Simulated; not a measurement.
Al₂O₃: random displacements

Computed with DFT r2SCAN, scalar-relativistic, plane waves, PAW. Cutoff 500 eV, Γ-centred 6×6×6 k-points, Gaussian smearing of 0.05 eV. No spin polarisation. Energies are free energies at this smearing, counted from the undisturbed cell; pressure is positive in compression.

Reference structure (relaxed at this level):

```
CELL_PARAMETERS angstrom
2.37957 1.37385 4.33164
-2.37957 1.37385 4.33164
0.00000 -2.74769 4.33164
ATOMIC_POSITIONS crystal
Al 0.85192 0.85192 0.85192
Al 0.64808 0.64808 0.64808
Al 0.14808 0.14808 0.14808
Al 0.35192 0.35192 0.35192
O 0.05639 0.44361 0.75000
O 0.75000 0.05639 0.44361
O 0.44361 0.75000 0.05639
O 0.94361 0.55639 0.25000
O 0.25000 0.94361 0.55639
O 0.55639 0.25000 0.94361
```

After a displacement of all atoms with no net shift and a strain of the cell, the run gives ΔE = 211.2 meV/atom; stress (xx, yy, zz, yz, xz, xy; compression positive) (2.30, 1.30, 10.40, 14.79, -11.01, 9.16) GPa; gap on the mesh 5.83 eV.

| atom | Fx (eV/Å) | Fy | Fz |
| --- | --- | --- | --- |
| Al1 | 4.807 | 2.335 | -0.077 |
| Al2 | -0.867 | 2.409 | 0.120 |
| Al3 | -2.261 | -0.928 | -1.910 |
| Al4 | 1.643 | -4.522 | 0.263 |
| O5 | -1.089 | 1.199 | 1.440 |
| O6 | 0.008 | 1.118 | 1.629 |
| O7 | -2.185 | 1.103 | 0.644 |
| O8 | 2.184 | -0.511 | 0.050 |
| O9 | -0.239 | 0.749 | -1.999 |
| O10 | -2.000 | -2.954 | -0.161 |

Task: Which displacements (Å, in the unstrained cell) and strain were applied?

Result:
```
atom ux uy uz
 Al1  -0.15  -0.10   0.04
 Al2   0.01  -0.02   0.04
 Al3   0.04   0.03   0.05
 Al4  -0.02   0.12  -0.03
  O5   0.13  -0.10  -0.13
  O6   0.04  -0.04  -0.06
  O7   0.10  -0.04   0.04
  O8  -0.12   0.06   0.00
  O9  -0.02  -0.03   0.08
 O10   0.00   0.13  -0.02
```
Strain (Voigt, engineering shear): (0.0120, -0.0050, -0.0002, -0.0664, 0.0309, -0.0467).

Cost: 1 run of about 0.41 core-minutes, on AMD EPYC 9R45 (Zen 5) (shared hosts).